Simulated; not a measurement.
The system is GeSe.

```
Se Ge
1.0
     0.00000    2.80845    2.80845
     2.80845    0.00000    2.80845
     2.80845    2.80845    0.00000
Se Ge
1 1
Direct
  0.50000 0.50000 0.50000
  0.00000 0.00000 0.00000
```

Measurements of this composition are mostly on another form, of space group No. 62.

```yaml
Program: an electronic-structure code
Task: relaxation of cell and atoms
Functional: PBEsol0
Potentials_or_basis: built-in PAW
Cutoff: "420 eV (not typed: the program's choice for these potentials)"
k_mesh: 4 × 4 × 4
Occupations: fermi-dirac, width 0.05 eV
Spin: no spin polarisation
```

At the start: volume 22.15 Å³/atom.

**Question.** Where does the relaxation end?

**Answer.** It ends after 5 steps and the volume is 20.93 Å³/atom (-5.5 %); space group Fm-3m (No. 225, to 0.05 Å).

Step by step:
```tsv
step	energy change (eV)	largest force (eV/Å)	volume (Å³)
1	0.0000	0.0000	44.30
2	-0.0131	0.0000	40.13
3	-0.0305	0.0000	42.03
4	-0.0307	0.0000	41.86
5	-0.0301	0.0000	41.86
```

Final structure:
```yaml
crystal:
  lattice:
    - [0.00000, 2.75595, 2.75595]
    - [2.75595, 0.00000, 2.75595]
    - [2.75595, 2.75595, 0.00000]
  atoms:
    - { symbol: Se, position: [0.50000, 0.50000, 0.50000] }
    - { symbol: Ge, position: [0.00000, 0.00000, 0.00000] }
```

Caveat: the k mesh is coarse (spacing up to 0.48 Å⁻¹), so the values aren't converged, least of all with exact exchange; the plane-wave basis is chosen anew once the cell has moved, so the energies of steps on either side of that aren't comparable; the PAW data sets come from PBE, with cores solved anew for the run's functional, which leaves a small shift of forces and pressure.

The PBEsol0 cell relaxation behind this (2 atoms in its input) took 33 s on one NVIDIA H100 GPU, with 2 threads of AMD EPYC 7R13 (Zen 3). The host was shared, and the program was a development build.
